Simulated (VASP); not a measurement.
Crystal: HfS2.

```
CELL_PARAMETERS angstrom
3.63966 0.00000 0.00000
-1.81983 3.15204 0.00000
0.00000 0.00000 6.05556
ATOMIC_POSITIONS crystal
Hf 0.00000 0.00000 0.00000
S 0.33333 0.66667 0.23605
S 0.66667 0.33333 0.76395
```

The cell is a database's computed one.

* Program: VASP 6.6.1
* Task: relaxation of cell and atoms
* Functional: PBE
* Potentials or basis: VASP PAW PBE potentials, release 64 (Hf_pv, S_h)
* Cutoff: 980 eV
* k mesh: 8 × 8 × 5
* Occupations: fermi-dirac, width 0.05 eV
* Spin: no spin polarisation

At the start: pressure 1.4 GPa; volume 23.16 Å³/atom.

Problem. Where does the relaxation end?

Solution. Over 17 steps the energy falls by 6.6 meV/atom and the volume is 25.36 Å³/atom (+9.5 %); space group P-3m1 (No. 164, to 0.05 Å).

Step by step:
| step | energy change (eV) | largest force (eV/Å) | pressure (GPa) | volume (Å³) |
| --- | --- | --- | --- | --- |
| 1 | 0.0000 | 0.1534 | 1.38 | 69.47 |
| 2 | 0.0015 | 0.3020 | -1.59 | 71.50 |
| 3 | -0.0049 | 0.0628 | -0.05 | 70.40 |
| 4 | -0.0063 | 0.0759 | 0.02 | 70.49 |
| 5 | -0.0079 | 0.1186 | 0.21 | 70.74 |
| 6 | -0.0090 | 0.1144 | 0.18 | 70.99 |
| 7 | -0.0119 | 0.1015 | 0.16 | 71.73 |
| 8 | -0.0161 | 0.0702 | -0.03 | 73.21 |
| 9 | -0.0199 | 0.0065 | -0.10 | 76.20 |
| 10 | -0.0197 | 0.0024 | -0.03 | 75.82 |
| 11 | -0.0198 | 0.0030 | 0.00 | 76.05 |
| 12 | -0.0199 | 0.0217 | 0.04 | 76.04 |
| 13 | -0.0199 | 0.0112 | 0.01 | 76.05 |
| 14 | -0.0199 | 0.0156 | 0.02 | 76.05 |
| 15 | -0.0199 | 0.0117 | 0.01 | 76.05 |
| 16 | -0.0199 | 0.0119 | 0.01 | 76.05 |
| 17 | -0.0199 | 0.0072 | 0.05 | 76.09 |

Final structure:
```yaml
crystal:
  lattice:
    - [3.64475, 0.00000, 0.00000]
    - [-1.82237, 3.15644, 0.00000]
    - [0.00000, 0.00000, 6.61410]
  atoms:
    - { symbol: Hf, position: [0.00000, 0.00000, 0.00000] }
    - { symbol: S, position: [0.33333, 0.66667, 0.21837] }
    - { symbol: S, position: [0.66667, 0.33333, 0.78163] }
```

Caveat: this functional lacks dispersion, which binds the layers, so the pressure and a relaxed spacing across them are unreliable.

Cost: the PBE cell relaxation behind this (3 atoms in its input) needed 9.8 min of wall time on one MPI rank of Intel Xeon Platinum 8488C (Sapphire Rapids). Launch command: `mpirun -np 1 vasp_std > vasp.out`. The host was shared, so the time is rough.
